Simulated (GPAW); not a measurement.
Runs of GPAW 26.7.0 on MnS. The structure is cubic, space group Fm-3m (No. 225). The conventional cell has a = 5.209 Å, b = 5.209 Å, c = 5.209 Å, α = 90.00°, β = 90.00°, γ = 90.00°. Around Mn (site symmetry m-3m) lie 6 S at 2.60 Å. S (site symmetry m-3m) is surrounded by 6 Mn at 2.60 Å. 

```csv
task,level,potentials or basis,cell,smearing,eigensolver,optimizer,fmax,max steps,convergence,gap on the mesh (eV),pressure (GPa),moment (μB),relaxed volume (Å³/atom)
single point,PBE,"GPAW PAW data sets (gpaw-data 1.2.1), pw",as given,gaussian 0.05 eV,-,-,-,-,-,none,-2.9,4.70,-
single point,PBE,"GPAW PAW data sets (gpaw-data 1.2.1), pw",as given,gaussian 0.03 eV,-,-,-,-,-,none,-2.9,4.70,-
relaxation of cell and atoms,BLYP+D3(BJ),"PAW data sets generated in the run's folder for this functional, pw",relaxed,fermi-dirac 0.05 eV,davidson,LBFGS,0.05 eV/Å,40,density=1e-05 forces=0.0001,none,-0.5,4.11,15.82
single point,PBE,"GPAW PAW data sets (gpaw-data 1.2.1), pw",as given,gaussian 0.029 eV,-,-,-,-,-,none,-2.9,4.70,-
single point,PBEsol,"PAW data sets generated in the run's folder for this functional, pw",as given,gaussian 0.1 eV,-,-,-,-,-,none,-7.2,(b),-
relaxation of cell and atoms,BLYP+D4,"PAW data sets generated in the run's folder for this functional, pw",relaxed,fermi-dirac 0.05 eV,davidson,LBFGS,0.02 eV/Å,60,density=1e-05 forces=0.0001,none,-0.1,3.98,(a)
```

Alike in all rows: spin collinear, ferromagnetic start; k mesh 9 × 9 × 9; cutoff (eV) 600.

**Question.** Estimate the missing entries.

**Answer.** (a) 15.32; (b) 4.66.

Caveats: a cell with one magnetic atom can't hold antiferromagnetic order, which such compounds often take; semilocal functionals often make such compounds metallic where correlation or magnetic order opens a gap, which also shifts bond lengths; each step starts from the last one's moments, so a moment once lost doesn't come back (some runs); the real-space grid changes only in steps as the cell moves (some runs); pairwise dispersion overbinds metals, which lowers pressure and volume (some runs); the volume moved by -10 % from the deposited cell, more than functionals usually miss (some runs); the volume moved by -13 % from the deposited cell, more than functionals usually miss (some runs).

A gap of «none» marks a metal or a gap under the smearing width.

Wall times with 2 atoms in the input: PBEsol single point, 44 s; PBE single point (3 runs), 44 to 45 s each; BLYP+D4 cell relaxation, 4.9 min; BLYP+D3(BJ) cell relaxation, 13 min. They ran on one thread of Arm Neoverse V1. Each time covers all that its run computed. The hosts were shared with other jobs, which can slow a run.
